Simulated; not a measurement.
SCF questions for K2OsCl4O2

System: K2OsCl4O2, an experimental structure (space group I4/mmm); the cell holds 9 atoms. Source: COD entry 2310430, which need not be the ambient phase.

```
K Os O Cl
1.0
    -3.49550    3.49550    4.37600
     3.49550   -3.49550    4.37600
     3.49550    3.49550   -4.37600
K Os O Cl
2 1 2 4
Cartesian
  0.0000 3.4955 2.1880
  3.4955 0.0000 2.1880
  0.0000 0.0000 0.0000
  0.0000 0.0000 1.7495
  0.0000 0.0000 7.0025
  1.6820 1.6820 0.0000
  1.8135 -1.8135 4.3760
  1.8135 1.8135 4.3760
  -1.8135 1.8135 4.3760
```

Atoms are numbered from 1 in the order listed.

The calculation used DFT, PBE+U, PAW, plane waves, scalar-relativistic (development build ahead of 0.2.0).

| Setting | Value |
| --- | --- |
| Hubbard term (Dudarev form) | U − J = 2.8 eV on Os d, on Löwdin-orthonormalised all-electron atomic orbitals |
| Plane-wave cutoff | 420 eV |
| k-point mesh | 4×4×4 (Γ-centred) |
| Occupations | Gaussian smearing, 0.05 eV |
| Valence electrons | 74 |
| Spin | collinear, starting moments Os3 2.00 μB |

The starting density is a sum of atomic densities. β is the mixing step of the charge; the magnetisation has a step of its own, which the program sets unless it is named.

With one magnetic atom in the cell its copies can only be parallel; orders in a larger cell may lie lower. Only one magnetic start was run, with no search, so the state need not be the lowest.

Default run: converged in 16 iterations, non-magnetic, a gap of 2.16 eV on the k-mesh. The search for lower states is off, and runs that name a mixer don't switch to direct minimisation.

What happens with Broyden, β 0.1, history 16, no preconditioner (limit 100 iterations)?

Converged in 29 iterations: the same free energy.

Outcome with Broyden, β 0.4, magnetisation mixing 0.4 (limit 100 iterations)?

Converged in 14 iterations: the same free energy.

Change to iteration limit 10. Does it converge, and to what?

Not converged after 10 iterations. The run is cut off after 10 iterations, too early to settle (residual 6.5e+00 eV at the start, 1.6e-03 eV at the end).

Change to Fermi–Dirac smearing, width 1.2 eV (limit 100 iterations). Does it converge, and to what?

Converged in 19 iterations: free energy shifted by -568 meV/atom, zero-width estimate shifted by +174 meV/atom, so these numbers say nothing of the material, forces change by up to 4.593 eV/Å, pressure 7.8 GPa against 1.8.

Rank these settings by the iterations they needed, fewest first.
A. Broyden, β 0.4, magnetisation mixing 0.4
B. Anderson, β 0.8, history 4, no preconditioner
C. Broyden, β 0.5, preconditioner Kerker scaled by the density of states
D. default SCF settings
E. Broyden, β 0.1, history 16, no preconditioner

A (14), D (16), C (17), B (19), E (29).

The run was started with:
```sh
dft run input.yaml --threads 2 --pin off --max-ram 5120MiB --backend cpu --events-out ev --progress --plain --runs-dir out
```

Machine: 2 threads of Arm Neoverse V1, on a shared host.

About how long does the default run take there, and how much memory does it need?

22 s, 0.68 GiB (16 iterations, 13 k-points after symmetry).
